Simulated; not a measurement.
# NiO2 (C2/m): further runs, part 2 of 2

## (5) Single point, PBEsol, collinear spin, ferromagnetic start, 10.14 Å³/atom (volume scaled by 0.98)

Input file input.yaml:

```yaml
crystal:
  lattice:
    - [2.4213391044, -1.3976064269, 0.0]
    - [2.4213391044, 1.3976064269, 0.0]
    - [-1.596534557, 0.0, 4.4949336426]
  atoms:
    - { symbol: Ni, position: [0.0, 0.0, 0.0], spin: 1.0 }
    - { symbol: O, position: [0.262, 0.262, 0.769] }
    - { symbol: O, position: [0.738, 0.738, 0.231] }
kpoints:
  mp_grid: { grid: [11, 11, 6] }
scf:
  occupations: { method: fermi_dirac, width: 0.05 }
hamiltonian:
  xc: pbesol
  pseudopotentials: { kind: all_electron, lapw: { basis_error: 0.001 } }
magnetization:
  spin_polarized: true
output:
  forces: true
  stress: true
  eigenvalues: true
```

On the command line:

```sh
dft run input.yaml --threads 4 --pin off --max-ram 12288MiB --backend cpu --events-out ev --progress --plain --runs-dir out
```

Wall time 39 s (4 threads of Arm Neoverse V2, shared host); peak memory 1.3 GiB.

The run converged. Its results:

```
Free energy            : -45428.6648 eV
Pressure               : -14.5 GPa
Largest force          : 1.937 eV/Å
Band gap on the k mesh : 0.70 eV, indirect (least direct gap 0.85 eV)
Net moment             : 0.00 μB per cell
Absolute moment        : 0.00 μB per cell
```

Caveat: an odd mesh through Γ misses points on the zone boundary, where band edges often lie; forces of over 1 eV/Å show positions far from the minimum, so gaps and moduli don't describe the material at rest; the starting moments weren't kept.

## (6) Single point, PBEsol, collinear spin, ferromagnetic start, 10.35 Å³/atom

input.yaml, as its differences from that of step 5:

```diff
@@ -2,5 +2,5 @@
   lattice:
-    - [2.4213391044, -1.3976064269, 0.0]
-    - [2.4213391044, 1.3976064269, 0.0]
-    - [-1.596534557, 0.0, 4.4949336426]
+    - [2.4377, -1.40705, 0.0]
+    - [2.4377, 1.40705, 0.0]
+    - [-1.6073222799, 0.0, 4.5253057372]
   atoms:
```

Potentials or basis: all-electron LAPW, scalar-relativistic.

On the command line:

```sh
dft run input.yaml --threads 4 --pin off --max-ram 12288MiB --backend cpu --events-out ev --progress --plain --runs-dir out
```

Wall time 40 s (4 threads of Arm Neoverse V2, shared host); peak memory 1.3 GiB.

The run converged. Its results:

| Quantity | Value |
| --- | --- |
| Free energy | -45428.6029 eV |
| Pressure | -17.4 GPa |
| Largest force | 2.121 eV/Å |
| Band gap on the k mesh | 0.68 eV, indirect (least direct gap 0.83 eV) |
| Net moment | 0.00 μB per cell |
| Absolute moment | 0.00 μB per cell |

Caveat: an odd mesh through Γ misses points on the zone boundary, where band edges often lie; forces of over 1 eV/Å show positions far from the minimum, so gaps and moduli don't describe the material at rest; the starting moments weren't kept.

## (7) Single point, PBEsol, collinear spin, ferromagnetic start, 10.55 Å³/atom (volume scaled by 1.02)

input.yaml, as its differences from that of step 6:

```diff
@@ -2,5 +2,5 @@
   lattice:
-    - [2.4377, -1.40705, 0.0]
-    - [2.4377, 1.40705, 0.0]
-    - [-1.6073222799, 0.0, 4.5253057372]
+    - [2.4538441791, -1.4163684835, 0.0]
+    - [2.4538441791, 1.4163684835, 0.0]
+    - [-1.6179671085, 0.0, 4.5552755228]
   atoms:
```

On the command line:

```sh
dft run input.yaml --threads 4 --pin off --max-ram 12288MiB --backend cpu --events-out ev --progress --plain --runs-dir out
```

Wall time 41 s (4 threads of Arm Neoverse V2, shared host); peak memory 1.3 GiB.

It converged, with:

| Item | Value |
| --- | --- |
| Free energy | -45428.5302 eV |
| Pressure | -20.0 GPa |
| Largest force | 2.290 eV/Å |
| Band gap on the k mesh | 0.66 eV, indirect (least direct gap 0.81 eV) |
| Net moment | 0.00 μB per cell |
| Absolute moment | 0.00 μB per cell |

Caveat: an odd mesh through Γ misses points on the zone boundary, where band edges often lie; forces of over 1 eV/Å show positions far from the minimum, so gaps and moduli don't describe the material at rest; the starting moments weren't kept.

## (8) Single point, PBEsol, collinear spin, ferromagnetic start, 10.76 Å³/atom (volume scaled by 1.04)

input.yaml, as its differences from that of step 7:

```diff
@@ -2,5 +2,5 @@
   lattice:
-    - [2.4538441791, -1.4163684835, 0.0]
-    - [2.4538441791, 1.4163684835, 0.0]
-    - [-1.6179671085, 0.0, 4.5552755228]
+    - [2.4697786787, -1.4255659391, 0.0]
+    - [2.4697786787, 1.4255659391, 0.0]
+    - [-1.6284736829, 0.0, 4.5848560628]
   atoms:
```

On the command line:

```sh
dft run input.yaml --threads 4 --pin off --max-ram 12288MiB --backend cpu --events-out ev --progress --plain --runs-dir out
```

Wall time 41 s (4 threads of Arm Neoverse V2, shared host); peak memory 1.3 GiB.

Results (log left out):

* Free energy: -45428.4480 eV
* Pressure: -22.3 GPa
* Largest force: 2.444 eV/Å
* Band gap on the k mesh: 0.65 eV, indirect (least direct gap 0.79 eV)
* Net moment: 0.00 μB per cell
* Absolute moment: 0.00 μB per cell

Caveat: an odd mesh through Γ misses points on the zone boundary, where band edges often lie; forces of over 1 eV/Å show positions far from the minimum, so gaps and moduli don't describe the material at rest; the starting moments weren't kept.

## (9) Single point, PBEsol, collinear spin, ferromagnetic start, 10.97 Å³/atom (volume scaled by 1.06)

input.yaml, as its differences from that of step 8:

```diff
@@ -2,5 +2,5 @@
   lattice:
-    - [2.4697786787, -1.4255659391, 0.0]
-    - [2.4697786787, 1.4255659391, 0.0]
-    - [-1.6284736829, 0.0, 4.5848560628]
+    - [2.4855101772, -1.4346462218, 0.0]
+    - [2.4855101772, 1.4346462218, 0.0]
+    - [-1.6388464064, 0.0, 4.614059755]
   atoms:
```

Potentials or basis: all-electron LAPW, scalar-relativistic.

On the command line:

```sh
dft run input.yaml --threads 4 --pin off --max-ram 12288MiB --backend cpu --events-out ev --progress --plain --runs-dir out
```

Run time: 40 s. Hardware: 4 threads of Arm Neoverse V2, shared host; peak memory 1.3 GiB.

The run converged. Its results:

* Free energy: -45428.3574 eV
* Pressure: -24.4 GPa
* Largest force: 2.583 eV/Å
* Band gap on the k mesh: 0.63 eV, indirect (least direct gap 0.77 eV)
* Net moment: 0.00 μB per cell
* Absolute moment: 0.00 μB per cell

Caveat: an odd mesh through Γ misses points on the zone boundary, where band edges often lie; forces of over 1 eV/Å show positions far from the minimum, so gaps and moduli don't describe the material at rest; the starting moments weren't kept.

## (10) For comparison

An earlier run on the cell as given: functional PBEsol; potentials or basis all-electron LAPW, scalar-relativistic; cutoff 451 eV (chosen from the basis error); basis error allowed 0.001 eV/atom; k mesh 11 × 11 × 6; occupations fermi-dirac, width 0.05 eV; collinear spin, ferromagnetic start; starting moments [1.0, 0.0, 0.0] μB.

- Pressure: -17.4 GPa
- Largest force: 2.121 eV/Å
- Band gap on the k mesh: 0.68 eV, indirect (least direct gap 0.83 eV)
- Net moment: 0.00 μB per cell
- Absolute moment: 0.00 μB per cell
- Loewdin charges: Ni +1.31; O -0.59 e
